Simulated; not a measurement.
## Cu and its substituted relatives

Computed with DFT PBE, scalar-relativistic, plane waves, PAW. (420 eV cutoff, 18×18×6 k-mesh, Gaussian smearing of 0.10 eV, no spin polarisation)

Starting point, cell and atoms relaxed:

Space group P6_3/mmc (No. 194). a = 2.567 Å, b = 2.567 Å, c = 8.387 Å, α = 90.00°, β = 90.00°, γ = 120.00°
```csv
atom,site,symmetry,x,y,z
Cu,2a,-3m.,0.0000,0.0000,0.0000
Cu,2c,-6m2,0.3333,0.6667,0.2500
```

Each substitution replaces an element on all its sites; cell and atoms are then relaxed within the symmetry of the start. The crystals needn't be the stable forms of their compositions. Lengths are those of the primitive cell. Mesh and smearing follow each crystal's size and gap, and all runs are without spin polarisation.

Energies of formation count from the elements' standard states in the same functional (gases as molecules, bromine and mercury as crystals, carbon as graphite, phosphorus as black phosphorus), at zero temperature and without zero-point motion.

Spin-orbit coupling is left out, which matters for the bands and energies of heavy elements.

```json
{"formula": "Cu", "V (Å³/atom)": "11.97", "a (Å)": "2.567", "b (Å)": "2.567", "c (Å)": "8.387", "gap (eV)": "metal", "space group": "P6_3/mmc (194)", "ΔH_f (eV/atom)": "0.006"}
```

Task: What does Cu→Cd do to the volume, the gap and the stability?

Result: Cd: the volume per atom goes up by 11.04 Å³ to 23.00 Å³ (+92.2 %), it is a metal, the formation energy is 0.003 eV/atom against 0.006 before, space group P6_3/mmc (194).

Task: What does Cu→Au do to the volume, the gap and the stability?

Result: Au: the volume per atom increases by 6.02 Å³ to 17.98 Å³ (+50.3 %), it is a metal, the formation energy is 0.002 eV/atom against 0.006 before, space group P6_3/mmc (194).

Task: Predict the relaxed crystal after Cu→Zn.

Result: Zn: the volume per atom rises by 3.39 Å³ to 15.35 Å³ (+28.3 %), it is a metal, the formation energy is 0.005 eV/atom against 0.006 before, space group P6_3/mmc (194).

Task: Predict the relaxed crystal after Cu→Sr.

Result: Sr: the volume per atom rises by 43.06 Å³ to 55.03 Å³ (+359.9 %), it is a metal, the formation energy is 0.002 eV/atom against 0.006 before, space group P6_3/mmc (194).

Run times: 10 of the runs behind this took 2.9 s to 3 min of wall time each (median 30 s), on one thread of Arm Neoverse V1 or Arm Neoverse V2 (where recorded). Launch command of the longest: `dft run input.yaml --threads 1 --pin off --max-ram 2560MiB --backend cpu --events-out ev --progress --plain --runs-dir out`. Some hosts were shared, and the program was a development build.
